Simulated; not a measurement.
Runs of the program on SnSe. Symmetry: Pnma, No. 62, orthorhombic system. The conventional cell has a = 11.420 Å, b = 4.190 Å, c = 4.460 Å, α = 90.00°, β = 90.00°, γ = 90.00°. Around Sn (site symmetry m) lie 3 Se at 2.69 to 2.83 Å. Around Se (site symmetry m) lie 3 Sn at 2.69 to 2.83 Å.

| task | level | cell | smearing | points for each segment of the path | gap on the mesh (eV) | pressure (GPa) | relaxed volume (Å³/atom) | largest force (eV/Å) |
| --- | --- | --- | --- | --- | --- | --- | --- | --- |
| relaxation of cell and atoms | revPBE | relaxed | fermi-dirac 0.05 eV | - | 0.88 | 0.0 | 30.09 | - |
| relaxation of cell and atoms | PBEsol | relaxed | fermi-dirac 0.05 eV | - | 0.40 | 0.0 | 25.93 | - |
| band structure | BLYP | as given | fermi-dirac 0.05 eV | 10 | (a) | 6.5 | - | 0.36 |
| band structure | revPBE | as given | fermi-dirac 0.05 eV | 10 | 0.57 | 3.6 | - | (c) |
| relaxation of cell and atoms | RPBE | relaxed | fermi-dirac 0.05 eV | - | (d) | 0.0 | 31.32 | - |
| relaxation of cell and atoms | RPBE+D4 | relaxed | fermi-dirac 0.05 eV | - | 0.68 | 0.0 | 27.91 | - |
| relaxation of cell and atoms | PBEsol+D3(BJ) | relaxed | fermi-dirac 0.05 eV | - | - | 0.0 | 24.48 | 0.01 |
| band structure | PBEsol | as given | fermi-dirac 0.05 eV | 10 | 0.48 | -0.6 | - | 0.24 |
| relaxation of cell and atoms | BLYP+D3(BJ) | relaxed | fermi-dirac 0.05 eV | - | (b) | 0.0 | 27.41 | - |
| single point | PBE | as given | gaussian 0.014 eV | - | 0.54 | 2.4 | - | 0.31 |
| relaxation of cell and atoms | RPBE+D3(BJ) | relaxed | fermi-dirac 0.05 eV | - | none | 0.0 | 20.52 | - |
| single point | PBE | as given | gaussian 0.013 eV | - | 0.54 | 2.4 | - | 0.31 |

Alike in all rows: potentials or basis built-in PAW; no spin polarisation; k mesh 3 × 6 × 6; cutoff (eV) 420.

Estimate the missing entries.

(a) 0.66; (b) 0.67; (c) 0.34; (d) 1.05.

Caveats: spin-orbit coupling is left out, which moves the levels of the heavy elements (some runs); the PAW data sets come from PBE, with cores solved anew for the run's functional, which leaves a small shift of forces and pressure (some runs); odd divisions of the mesh miss points on the zone boundary, where band edges often lie, so the gap on the mesh can be too wide (some runs); the plane-wave basis is chosen anew once the cell has moved, so the energies of steps on either side of that aren't comparable (some runs); the volume moved by over 15 % (some runs); this functional lacks dispersion, which binds the layers, so the pressure and a relaxed spacing across them are unreliable (some runs); the volume moved by +13 % from the deposited cell, more than functionals usually miss (some runs).

A k mesh can miss the band edges, and the runs leave out spin-orbit coupling on Se, Sn.

A gap of «none» marks a metal or a gap under the smearing width.

Timing: 12 timed runs behind this (inputs of 8 atoms) took 8.6 s to 2.1 min of wall time each (median 64 s), on 4 threads of Intel Xeon at 2.7 GHz. For example: PBE single point (2 runs), 8.6 to 10 s each; BLYP band structure, 29 s; PBEsol+D3(BJ) cell relaxation, 62 s; PBEsol cell relaxation, 72 s; RPBE+D3(BJ) cell relaxation, 89 s; RPBE+D4 cell relaxation, 2.1 min. Launch command: `dft run input.yaml --threads 4 --pin off --max-ram 11264MiB --backend cpu --events-out ev --progress --plain --runs-dir out`. The times give a sense of scale, and aren't a controlled comparison. The hosts were shared, and the program was a development build.
